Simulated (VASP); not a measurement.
FePbO3:

```
Pb Fe O
1.0
     3.94754    0.00000    0.00000
     0.00000    3.94754    0.00000
     0.00000    0.00000    3.94754
Pb Fe O
1 1 3
Direct
  0.00000 0.00000 0.00000
  0.50000 0.50000 0.50000
  0.00000 0.50000 0.50000
  0.50000 0.00000 0.50000
  0.50000 0.50000 0.00000
```

Measurements of this composition are mostly on another form, of space group No. 63.

* Program: VASP 6.6.1
* Task: relaxation of cell and atoms
* Functional: r2SCAN
* Potentials or basis: VASP PAW PBE potentials, release 64 (Pb_d, Fe, O)
* Cutoff: 600 eV
* k mesh: 5 × 5 × 5
* Occupations: fermi-dirac, width 0.05 eV
* Spin: collinear spin, ferromagnetic start
* Starting moments: [0.0, 3.0, 0.0, 0.0, 0.0] μB

At the start: pressure -9.4 GPa; volume 12.30 Å³/atom.

Problem. How do energy, volume and symmetry change on relaxing?

Solution. Over 3 steps the energy falls by 23.2 meV/atom and the volume is 11.55 Å³/atom (-6.1 %); space group Pm-3m (No. 221, to 0.05 Å); moment 3.97 μB per cell.

Step by step:
| step | energy change (eV) | largest force (eV/Å) | pressure (GPa) | volume (Å³) |
| --- | --- | --- | --- | --- |
| 1 | 0.0000 | 0.0000 | -9.45 | 61.51 |
| 2 | -0.0601 | 0.0000 | 7.60 | 55.28 |
| 3 | -0.1161 | 0.0000 | 0.06 | 57.74 |

Final structure:
```
CELL_PARAMETERS angstrom
3.86513 0.00000 0.00000
0.00000 3.86513 0.00000
0.00000 0.00000 3.86513
ATOMIC_POSITIONS crystal
Pb 0.00000 0.00000 0.00000
Fe 0.50000 0.50000 0.50000
O 0.00000 0.50000 0.50000
O 0.50000 0.00000 0.50000
O 0.50000 0.50000 0.00000
```

Caveat: the PAW data sets were made with another functional, which shifts forces and pressure a little; a cell with one magnetic atom can't hold antiferromagnetic order, which such compounds often take.

The r2SCAN cell relaxation behind this (5 atoms in its input) took 4.2 min on one MPI rank of Intel Xeon Platinum 8259CL (Skylake/Cascade Lake). Command: `mpirun -np 1 vasp_std > vasp.out`. The host was shared, so the time is rough.
